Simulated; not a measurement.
## In2Te3 under changes of volume

One of the cells (32.057 Å³/atom); the others are scaled copies at fixed shape and fractional positions:

```xyz
5
Lattice="2.1741 1.2552 9.7890 -2.1741 1.2552 9.7890 0.0000 -2.5104 9.7890" Properties=species:S:1:pos:R:3 pbc="T T T"
Te    0.0000    0.0000    0.0000
Te    0.0000    0.0000   23.0682
Te    0.0000    0.0000    6.2988
In    0.0000    0.0000   11.7676
In    0.0000    0.0000   17.5995
```

Measurements of this composition are mostly on another form, of space group No. 44.

- Program: an electronic-structure code
- Functional: PBE
- Potentials or basis: built-in PAW
- Cutoff: 420 eV (not typed: the program's choice for these potentials)
- k mesh: 7 × 7 × 7
- Occupations: fermi-dirac, width 0.05 eV
- Spin: no spin polarisation

```tsv
volume (Å³/atom)	energy over the lowest point (meV/atom)	pressure (GPa)	largest force (eV/Å)
30.133	14.56	2.9	0.300
30.774	5.48	1.7	0.176
31.416	0.79	0.7	0.064
32.057	0.00	-0.2	0.040
32.698	?	?	?
33.339	8.38	-1.8	0.220
33.980	16.80	-2.4	0.298
```

Problem. What does the run at 32.698 Å³/atom give?

Solution. Energy over the lowest point 2.66 meV/atom; pressure -1.1 GPa; largest force 0.134 eV/Å.

Worked out: A Birch-Murnaghan fit of order 3 (a polynomial in V^(-2/3)) to the other rows has its minimum at 31.87 Å³/atom with B0 = V·E''(V) = 44 GPa and B' = 5.0 at fixed shape and positions, which overstates the stiffness. It gives 2.66 meV/atom at 32.698 Å³/atom, against the run's 2.66, and -dE/dV = -1.1 GPa, against -1.1.

Energies are extrapolated to zero smearing.

Time and hardware: 7 timed runs behind this (PBE single point; inputs of 5 atoms) took 6.6 to 11 s of wall time each (median 6.9 s), on 2 threads of Arm Neoverse V2. Launch command: `dft run input.yaml --threads 2 --pin off --max-ram 5120MiB --backend cpu --events-out ev --progress --plain --runs-dir out`. The hosts were shared with other jobs. The program was a development build.
